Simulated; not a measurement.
# What is wrong with this input? (Al₂O₃)

Intended: Al₂O₃, PBE, plane waves and PAW. The input:

```yaml
crystal:
  lattice:
    - [9.1378847342, -5.2008468433, 0.0]
    - [9.1378847342, 5.2008468433, 0.0]
    - [0.0, 0.0, 9.3060222383]
  atoms:
    - { symbol: Al, position: [0.99232898, 0.67136322, 0.93177223] }
    - { symbol: Al, position: [0.32863678, 0.00767102, 0.93177223] }
    - { symbol: Al, position: [0.67136322, 0.99232898, 0.43177223] }
    - { symbol: Al, position: [0.00767102, 0.32863678, 0.43177223] }
    - { symbol: O, position: [0.78089821, 0.21910179, 0.4891512] }
    - { symbol: O, position: [0.89893713, 0.65883601, 0.58752217] }
    - { symbol: O, position: [0.34116399, 0.10106287, 0.58752217] }
    - { symbol: O, position: [0.65883601, 0.89893713, 0.08752217] }
    - { symbol: O, position: [0.10106287, 0.34116399, 0.08752217] }
    - { symbol: O, position: [0.21910179, 0.78089821, 0.9891512] }
basis:
  ecutwfc: 420
kpoints:
  mp_grid: { grid: [2, 2, 2] }
hamiltonian:
  xc: pbe
scf:
  occupations: { method: gaussian, width: 0.1 }
  max_iter: 69
output:
  forces: true
  stress: true
  eigenvalues: true
```

Command:

```bash
dft run input.yaml --threads 2 --pin off --max-ram 5120MiB --backend cpu --events-out ev --progress --plain --runs-dir out
```

The program printed (HF is the Harris–Foulkes energy, dr2 the density residual in eV):

```text
Pseudopotential: Al, paw, valence charge 3, recommended cutoff 420 eV (normal)
Pseudopotential: O, paw, valence charge 6, recommended cutoff 420 eV (normal)
Crystal: 10 atoms, lattice volume = 884.533 Å³
Basis set: ecut = 420 eV, 17353 PW (Γ), exchange–correlation on 144×144×128 points (8 copies of the dense FFT grid, shifted against one another)
Bands: 34, of which v1, the nominal top of the filled ones, is band 24 counted from 1 (23 counted from 0)
Symmetry: 4 space group operations
Space group: Cmc21 (ITA 36), of the structure as read, at distance tolerance 9.6e-5 Å
k-points: 6 of 8
Initial density: superposition of atomic densities, corrected by the library's trained network
SCF iter   1: HF=-5517.335129 eV  Δρ=2.48e-2  dr2=1.16e1
SCF iter   2: HF=-5517.068800 eV  Δρ=1.17e-2  dr2=1.32e0
SCF iter   3: HF=-5517.305398 eV  Δρ=1.74e-2  dr2=1.79e0
SCF iter   4: HF=-5517.253114 eV  Δρ=7.47e-3  dr2=7.17e-1
   ...
SCF iter  16: HF=-5517.265312 eV  Δρ=3.92e-6  dr2=1.59e-7
SCF iter  17: HF=-5517.265312 eV  Δρ=3.75e-6  dr2=1.60e-7
SCF iter  18: F=-5517.265312 eV  HF=-5517.265312 eV  Δρ=1.43e-6  dr2=1.53e-8
SCF 1 converged in 18 iterations: F = -5517.265312 eV  dr2 = 1.53e-8
SCF converged after 18 iterations
Free energy (F): -5517.265312 eV
E sigma→0 (E₀):  -5517.070356 eV
Entropy (-TS):   -0.389911 eV (-38.991 meV/atom)
Fermi energy:    -4.655475 eV
--- Forces (eV/Å), atoms counted from 1 ---
  atom   1  Al     0.10782795     0.01718566     0.05331083
  atom   2  Al    -0.10782795     0.01718566     0.05331083
  atom   3  Al     0.10782795    -0.01718566     0.05331083
  atom   4  Al    -0.10782795    -0.01718566     0.05331083
  atom   5  O      0.00000000    -0.33829655    -0.27988954
  atom   6  O     -0.01859594     0.01932002     0.08663192
  atom   7  O      0.01859594     0.01932002     0.08663192
  atom   8  O     -0.01859594    -0.01932002     0.08663192
  atom   9  O      0.01859594    -0.01932002     0.08663192
  atom  10  O      0.00000000     0.33829655    -0.27988954
--- Stress (GPa, compression-positive) ---
       -2.965661      -0.000000       0.000000
       -0.000000      -2.101128      -0.000000
        0.000000      -0.000000      -2.220486
  P = ⅓ Tr σ = -2.4291 GPa (-24.291 kbar)
```

Problem. The run finished without an error. What is wrong all the same?

Solution. The fault is lattice vectors in bohr read as angstrom. Every length is 1.89 times too long, so the atoms are nearly free. The cure is the vectors in angstrom.

Fix (which also takes the mesh and smearing and iteration limit of the reference run):

```diff
 crystal:
   lattice:
-    - [9.1378847342, -5.2008468433, 0.0]
-    - [9.1378847342, 5.2008468433, 0.0]
-    - [0.0, 0.0, 9.3060222383]
+    - [4.83555843, -2.75216853, 0.0]
+    - [4.83555843, 2.75216853, 0.0]
+    - [0.0, 0.0, 4.92453293]
 kpoints:
-  mp_grid: { grid: [2, 2, 2] }
+  mp_grid: { grid: [6, 6, 6] }
 scf:
-  occupations: { method: gaussian, width: 0.1 }
-  max_iter: 69
+  occupations: { method: gaussian, width: 0.02 }
```

Result of the mended run: a largest force of 0.172 eV/Å, a pressure of 4.62 GPa. The faulty run's energy lay 5.20 eV per atom higher.

Time of the mended run: 26 s on 2 threads of Intel(R) Xeon(R) Processor @ 2.50GHz (Skylake/Cascade Lake), with other jobs on the host, peak memory 0.49 GiB.

This form isn't the usual stable structure of the compound.